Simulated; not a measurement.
# TiTe (P6_3/mmc): equation of state

How stiff is TiTe in PBE, and what volume does it want? The cell is scaled to several volumes.

All numbers are computed with an electronic-structure code; they aren't measurements. Logs are shortened: lines on timing, memory, paths and dates and some standing lists are left out, and cuts for length are marked.

## Step 1: The structure

The structure is hexagonal, space group P6_3/mmc (No. 194). The conventional cell has a = 3.842 Å, b = 3.842 Å, c = 6.403 Å, α = 90.00°, β = 90.00°, γ = 120.00°. Te (site symmetry -6m2) is surrounded by 6 Ti at 2.74 Å. Ti (site symmetry -3m) has 6 Te at 2.74 Å as nearest neighbours.

## Step 2: Single point, PBE, 19.24 Å³/atom (volume scaled by 0.94)

Contents of input.yaml:

```yaml
crystal:
  lattice:
    - [3.7635698297, 0.0, 0.0]
    - [-1.8817849148, 3.2593470814, 0.0]
    - [0.0, 0.0, 6.2722898541]
  atoms:
    - { symbol: Te, position: [0.6666666667, 0.3333333333, 0.75] }
    - { symbol: Te, position: [0.3333333333, 0.6666666667, 0.25] }
    - { symbol: Ti, position: [0.0, 0.0, 0.5] }
    - { symbol: Ti, position: [0.0, 0.0, 0.0] }
hamiltonian:
  xc: pbe
  pseudopotentials: { kind: paw }
kpoints:
  mp_grid: { grid: [8, 8, 4] }
scf:
  occupations: { method: fermi_dirac, width: 0.05 }
output:
  forces: true
  stress: true
  eigenvalues: true
```

Potentials or basis: built-in PAW.

Command:

```bash
dft run input.yaml --threads 2 --pin off --max-ram 5120MiB --backend cpu --events-out ev --progress --plain --runs-dir out
```

The program printed:

```text
Warning: RAYON_NUM_THREADS=2 ignored (pool sized by the plan → 2); use --threads N
Engine: dft, aarch64-unknown-linux-gnu
Pseudopotentials: kind: paw
Pseudopotential: Te, paw, valence charge 16, recommended cutoff 420 eV (normal), Te.paw
Pseudopotential: Ti, paw, valence charge 12, recommended cutoff 420 eV (normal), Ti.paw
Functional definition: PBE
  parameter kappa = 0.804
  parameter beta = 0.06672455060314922
  exchange = pbe_x(kappa = kappa, mu = beta*pi^2/3)
  correlation = pbe_c(beta = beta)
Crystal: 4 atoms, lattice volume = 76.941 Å³
Basis set: ecut = 420 eV, 1521 PW (Γ), exchange–correlation on 54×54×90 points (8 copies of the dense FFT grid, shifted against one another)
Bands: 34, of which v1, the nominal top of the filled ones, is band 28 counted from 1 (27 counted from 0)
Symmetry: 24 space group operations
Space group: P63/mmc (ITA 194), of the structure as read, at distance tolerance 4.3e-5 Å
k-points: 30 of 256
Non-local potential: Te, projectors of the file, l = 0: 2, l = 1: 2, l = 2: 2, l = 3: 2
Non-local potential: Ti, projectors of the file, l = 0: 3, l = 1: 2, l = 2: 3, l = 3: 1
PAW form: soft (Blöchl's): semilocal exchange-correlation on the pseudo side does not see the compensation charge
PAW one-centre angular grid: Te, 590 points (default); XC on 64 Gauss nodes
PAW one-centre angular grid: Ti, 590 points (default); XC on 64 Gauss nodes
Initial density: superposition of atomic densities (neutral atoms: chi_scale 0, normalization atom), corrected by the library's trained network
Initial wavefunctions: pseudopotential atomic-orbital guess
Functional: x = pbe(κ = 0.804, μ = 0.2195149727645171), c = pbe(β = 0.06672455060314922)
SCF iter   1: F=—  HF=-18960.988628 eV  |F-HF|=—  |Δ(HF+E_count)|=         —  Δρ=2.97e-3  dr2=6.13e-3  ethr=1.77e-3  ⟨swp⟩=6.1  Hψ=4216  notcnv=0
preconditioner: auto → Kerker (q_TF=auto, 2.588 Å⁻¹)  [metal: Δε(μ)=0.038 eV  Ē_g=6.581 eV  σ=0.050 eV  W_gap=0.19  n_scr=22 (ndim 8)  ℏωp=18.9 eV  f_vac=0.000  D(μ)=3.79/eV (n_scr^D=34)]
SCF iter   2: F=—  HF=-18960.986877 eV  |F-HF|=—  |Δ(HF+E_count)|=   1.75e-3  Δρ=1.42e-3  dr2=1.46e-3  ethr=1.09e-5  ⟨swp⟩=1.9  Hψ=1451  notcnv=0
SCF iter   3: F=—  HF=-18960.986821 eV  |F-HF|=—  |Δ(HF+E_count)|=   5.53e-5  Δρ=3.06e-4  dr2=7.25e-5  ethr=2.60e-6  ⟨swp⟩=2.0  Hψ=1292  notcnv=0
SCF iter   4: F=—  HF=-18960.986823 eV  |F-HF|=—  |Δ(HF+E_count)|=   1.76e-6  Δρ=9.77e-5  dr2=1.04e-5  ethr=1.29e-7  ⟨swp⟩=2.1  Hψ=1404  notcnv=0
SCF iter   5: F=—  HF=-18960.986822 eV  |F-HF|=—  |Δ(HF+E_count)|=   1.00e-6  Δρ=2.95e-5  dr2=1.16e-6  ethr=1.86e-8  ⟨swp⟩=2.0  Hψ=1270  notcnv=0
SCF iter   6: F=-18960.986822 eV  HF=-18960.986822 eV  |F-HF|=2.03e-9  |Δ(HF+E_count)|=   1.23e-7  Δρ=7.87e-6  dr2=3.90e-8  ethr=1.79e-10  ⟨swp⟩=3.1  Hψ=4037  notcnv=0
SCF 1 converged in 6 iterations: F = -18960.986822 eV  dr2 = 3.90e-8
SCF converged after 6 iterations
Free energy (F): -18960.986822 eV
Harris-Foulkes:  -18960.986822 eV  (|F-HF|=2.03e-9)
Internal energy: -18960.955796 eV  (E = F + TS)
E sigma→0 (E₀):  -18960.971309 eV
Entropy (-TS):   -0.031026 eV (-7.756 meV/atom)
Fermi energy:    15.773086 eV
--- Per-component energies (eV) ---
  E_band       = -612.655750
  E_kinetic    = 922.487157
  E_local      = -3389.550288  (includes V_loc(G=0)·N_el)
  E_nonlocal   = -598.516478
  E_hartree    = 2011.700063
  E_xc         = -449.823144
  E_vxc        = -461.102812  (∫ρ·V_xc dr)
  E_paw        = -11425.186259  (= ΣΔE_a)
  E_vpaw       = -1109.369252  (= ΣTr[D̂ρ^β])
  E_aug_tail   = -0.000126  (compensation charges beyond the density's cutoff)
  E_ewald      = -6032.066722
  E_smearing   = -0.031026  (= −TS)
  E_closure    = -0.000000  (closes the sum)
  Σ components = -18960.986822   (vs F -18960.986822, Δ=0.00e0)
--- Forces (eV/Å), atoms counted from 1 ---
  atom   1  Te     0.00000000     0.00000000    -0.00000000
  atom   2  Te    -0.00000000    -0.00000000     0.00000000
  atom   3  Ti    -0.00000000     0.00000000     0.00000000
  atom   4  Ti     0.00000000    -0.00000000     0.00000000
  max |Σ_I F_I| component: 1.05e-30 eV/Å
--- Stress (GPa, compression-positive) ---
       13.507116       0.000000       0.000000
        0.000000      13.507116      -0.000000
        0.000000      -0.000000      21.691244
  P = ⅓ Tr σ = 16.2352 GPa (162.352 kbar)
--- Band table (eV; the first three rows and the last of 30) ---
  k-point 0: bands = ["-41.3962", "-41.3774", "-22.0732", "-22.0732", "-22.0714", "-22.0714", "-22.0534", "-22.0534", "-22.0451", "-22.0451", "-22.0450", "-22.0434", "-17.7798", "-17.7560", "-17.7560", "-17.7322", "-17.7322", "-17.5651", "1.3510", "3.3212", "8.3131", "11.8784", "11.8784", "13.9343", "14.8198", "15.0447", "15.0447", "15.1301", "15.1301", "15.3088", "15.3088", "16.7995", "16.7995", "18.3252"]
  k-point 1: bands = ["-41.3935", "-41.3801", "-22.0736", "-22.0736", "-22.0725", "-22.0725", "-22.0512", "-22.0512", "-22.0456", "-22.0456", "-22.0447", "-22.0436", "-17.7526", "-17.7526", "-17.7489", "-17.7357", "-17.7357", "-17.5971", "1.5592", "2.8987", "9.0853", "12.1052", "12.1052", "12.8178", "13.8279", "13.8279", "15.2388", "15.2870", "15.2870", "16.0866", "16.0866", "17.1775", "17.1775", "17.3540"]
  k-point 2: bands = ["-41.3868", "-41.3868", "-22.0738", "-22.0738", "-22.0738", "-22.0738", "-22.0477", "-22.0477", "-22.0477", "-22.0477", "-22.0441", "-22.0441", "-17.7442", "-17.7442", "-17.7442", "-17.7442", "-17.6735", "-17.6735", "2.1376", "2.1376", "10.8428", "10.8428", "12.7711", "12.7711", "12.7711", "12.7711", "15.7022", "15.7022", "15.7022", "15.7022", "16.1439", "16.1439", "18.6181", "18.6181"]
  k-point 29: bands = ["-41.3832", "-41.3832", "-22.0797", "-22.0797", "-22.0741", "-22.0741", "-22.0431", "-22.0431", "-22.0386", "-22.0386", "-22.0365", "-22.0365", "-17.7981", "-17.7981", "-17.7769", "-17.7769", "-17.6464", "-17.6464", "3.5305", "3.5305", "9.4292", "9.4292", "10.6591", "10.6591", "11.8584", "11.8584", "15.3166", "15.3166", "16.3570", "16.3570", "16.9238", "16.9238", "17.4050", "17.4050"]
```

Run time: 2 s. Hardware: 2 threads of Arm Neoverse V1, shared host; peak memory 0.38 GiB.

Results:

| Quantity | Value |
| --- | --- |
| Free energy | -18960.9868 eV |
| Pressure | 16.2 GPa |
| Band gap on the k mesh | none (metal or under the smearing width) |

## Step 3: Single point, PBE, 19.64 Å³/atom (volume scaled by 0.96)

input.yaml: that of step 2 with these lines changed.

```diff
@@ -2,5 +2,5 @@
   lattice:
-    - [3.7635698297, 0.0, 0.0]
-    - [-1.8817849148, 3.2593470814, 0.0]
-    - [0.0, 0.0, 6.2722898541]
+    - [3.7900747158, 0.0, 0.0]
+    - [-1.8950373579, 3.2823009861, 0.0]
+    - [0.0, 0.0, 6.3164623648]
   atoms:
@@ -21 +21,5 @@
   eigenvalues: true
+  write_density: true
+  write_potential: true
+  elf: true
+  volumetric_format: npy
```

Potentials or basis: built-in PAW.

Command:

```bash
dft run input.yaml --threads 2 --pin off --max-ram 5120MiB --backend cpu --events-out ev --progress --plain --runs-dir out
```

Run time: 2.8 s. Hardware: 2 threads of Arm Neoverse V1, shared host; peak memory 0.39 GiB.

Results (log left out):

```
Free energy            : -18961.1368 eV
Pressure               : 13.2 GPa
Band gap on the k mesh : none (metal or under the smearing width)
```

## Step 4: Single point, PBE, 20.05 Å³/atom (volume scaled by 0.98)

input.yaml: that of step 3 with these lines changed.

```diff
@@ -2,5 +2,5 @@
   lattice:
-    - [3.7900747158, 0.0, 0.0]
-    - [-1.8950373579, 3.2823009861, 0.0]
-    - [0.0, 0.0, 6.3164623648]
+    - [3.8162139882, 0.0, 0.0]
+    - [-1.9081069941, 3.30493826, 0.0]
+    - [0.0, 0.0, 6.3600255508]
   atoms:
```

Command:

```bash
dft run input.yaml --threads 2 --pin off --max-ram 5120MiB --backend cpu --events-out ev --progress --plain --runs-dir out
```

Run time: 2.9 s. Hardware: 2 threads of Arm Neoverse V1, shared host; peak memory 0.39 GiB.

It converged, with:

```yaml
Free_energy: -18961.2570 eV
Pressure: 10.4 GPa
Band_gap_on_the_k_mesh: none (metal or under the smearing width)
```

## Step 5: Single point, PBE, 20.46 Å³/atom

input.yaml: that of step 4 with these lines changed.

```diff
@@ -2,5 +2,5 @@
   lattice:
-    - [3.8162139882, 0.0, 0.0]
-    - [-1.9081069941, 3.30493826, 0.0]
-    - [0.0, 0.0, 6.3600255508]
+    - [3.842, 0.0, 0.0]
+    - [-1.921, 3.3272696013, 0.0]
+    - [0.0, 0.0, 6.403]
   atoms:
@@ -21,5 +21 @@
   eigenvalues: true
-  write_density: true
-  write_potential: true
-  elf: true
-  volumetric_format: npy
```

Command:

```bash
dft run input.yaml --threads 2 --pin off --max-ram 5120MiB --backend cpu --events-out ev --progress --plain --runs-dir out
```

Wall time 2.2 s (2 threads of Arm Neoverse V1, shared host); peak memory 0.39 GiB.

It converged, with:

- Free energy: -18961.3504 eV
- Pressure: 7.9 GPa
- Band gap on the k mesh: none (metal or under the smearing width)

## Step 6: Single point, PBE, 20.87 Å³/atom (volume scaled by 1.02)

input.yaml: that of step 5 with these lines changed.

```diff
@@ -2,5 +2,5 @@
   lattice:
-    - [3.842, 0.0, 0.0]
-    - [-1.921, 3.3272696013, 0.0]
-    - [0.0, 0.0, 6.403]
+    - [3.8674444501, 0.0, 0.0]
+    - [-1.9337222251, 3.3493051415, 0.0]
+    - [0.0, 0.0, 6.4454052093]
   atoms:
```

Potentials or basis: built-in PAW.

Command:

```bash
dft run input.yaml --threads 2 --pin off --max-ram 5120MiB --backend cpu --events-out ev --progress --plain --runs-dir out
```

It took 2.2 s on 2 threads of Arm Neoverse V1, shared host; peak memory 0.39 GiB.

It converged, with:

```
Free energy            : -18961.4195 eV
Pressure               : 5.7 GPa
Band gap on the k mesh : none (metal or under the smearing width)
```

## Step 7: Single point, PBE, 21.28 Å³/atom (volume scaled by 1.04)

input.yaml: that of step 6 with these lines changed.

```diff
@@ -2,5 +2,5 @@
   lattice:
-    - [3.8674444501, 0.0, 0.0]
-    - [-1.9337222251, 3.3493051415, 0.0]
-    - [0.0, 0.0, 6.4454052093]
+    - [3.8925584295, 0.0, 0.0]
+    - [-1.9462792147, 3.3710544856, 0.0]
+    - [0.0, 0.0, 6.4872596627]
   atoms:
```

Command:

```bash
dft run input.yaml --threads 2 --pin off --max-ram 5120MiB --backend cpu --events-out ev --progress --plain --runs-dir out
```

Run time: 2.3 s. Hardware: 2 threads of Arm Neoverse V1, shared host; peak memory 0.39 GiB.

It converged, with:

```
Free energy            : -18961.4668 eV
Pressure               : 3.6 GPa
Band gap on the k mesh : none (metal or under the smearing width)
```

## Step 8: Single point, PBE, 21.69 Å³/atom (volume scaled by 1.06)

input.yaml: that of step 7 with these lines changed.

```diff
@@ -2,5 +2,5 @@
   lattice:
-    - [3.8925584295, 0.0, 0.0]
-    - [-1.9462792147, 3.3710544856, 0.0]
-    - [0.0, 0.0, 6.4872596627]
+    - [3.9173524637, 0.0, 0.0]
+    - [-1.9586762319, 3.3925267491, 0.0]
+    - [0.0, 0.0, 6.528580902]
   atoms:
```

Command:

```bash
dft run input.yaml --threads 2 --pin off --max-ram 5120MiB --backend cpu --events-out ev --progress --plain --runs-dir out
```

Run time: 2.3 s. Hardware: 2 threads of Arm Neoverse V1, shared host; peak memory 0.39 GiB.

The run converged. Its results:

| Quantity | Value |
| --- | --- |
| Free energy | -18961.4942 eV |
| Pressure | 1.8 GPa |
| Band gap on the k mesh | none (metal or under the smearing width) |

## Step 9: Equation of state, PBE

Potentials or basis: built-in PAW.

No new run: the results of the series are fitted here.

Results:

* Equilibrium volume: 22.13 Å³/atom (rough: see the caveat)
* Bulk modulus at fixed shape and positions: 85 GPa (rough)

Energy against volume, from the lowest point:
| volume (Å³/atom) | energy (meV/atom) |
| --- | --- |
| 19.235 | 126.85 |
| 19.644 | 89.36 |
| 20.054 | 59.30 |
| 20.463 | 35.96 |
| 20.872 | 18.67 |
| 21.281 | 6.87 |
| 21.691 | 0.00 |

Caveat: the minimum lies near or beyond the end of the volumes run; the cell was scaled at fixed shape and fractional positions, which overstates the stiffness of a crystal with free parameters, most of all of layers and chains. Spin-orbit coupling is left out, which matters for the levels of Te.
